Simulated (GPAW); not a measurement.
A run of GPAW 26.7.0:

The input run.py:

```python
from ase import Atoms
from ase.dft.bandgap import bandgap
from ase.io import write
from ase.units import GPa
from gpaw import GPAW, PW

atoms = Atoms(['Te', 'Mg'],
              cell=[[0.0, 2.97239522, 2.97239522],
                    [2.97239522, 0.0, 2.97239522],
                    [2.97239522, 2.97239522, 0.0]],
              scaled_positions=[[0.5, 0.5, 0.5],
                                [0.0, 0.0, 0.0]],
              pbc=True)

calc = GPAW(mode=PW(600),
            xc='PBE',
            kpts={'size': (6, 6, 6), 'gamma': True},
            occupations={'name': 'fermi-dirac', 'width': 0.05},
            nbands=16,
            maxiter=120,
            txt='gpaw.txt')
atoms.calc = calc
energy = atoms.get_potential_energy()
forces = atoms.get_forces()
stress = atoms.get_stress()
calc.write('gs.gpw')
write('result.traj', atoms)
print(f'Energy: {energy:.6f} eV')
print('Forces (eV/A):')
print(forces.round(4))
print('Stress (GPa):', (stress / GPa).round(3))
print('Fermi level:', round(calc.get_fermi_level(), 4), 'eV')
print(f'Gap: {bandgap(calc)[0]:.4f} eV, direct: {bandgap(calc, direct=True)[0]:.4f} eV')
```

Potentials or basis: GPAW PAW data sets (gpaw-data 1.2.1), pw.

Command:

```console
$ OMP_NUM_THREADS=1 python run.py
```

Hardware: 1 thread of Arm Neoverse V1, with other jobs on the host.

Estimate the wall time of this run.

Wall time 9 s on 1 thread of Arm Neoverse V1 (shared host), peak memory 0.15 GiB. Counts: scf iterations 8, plane waves 1807, bands 16, k points 16.
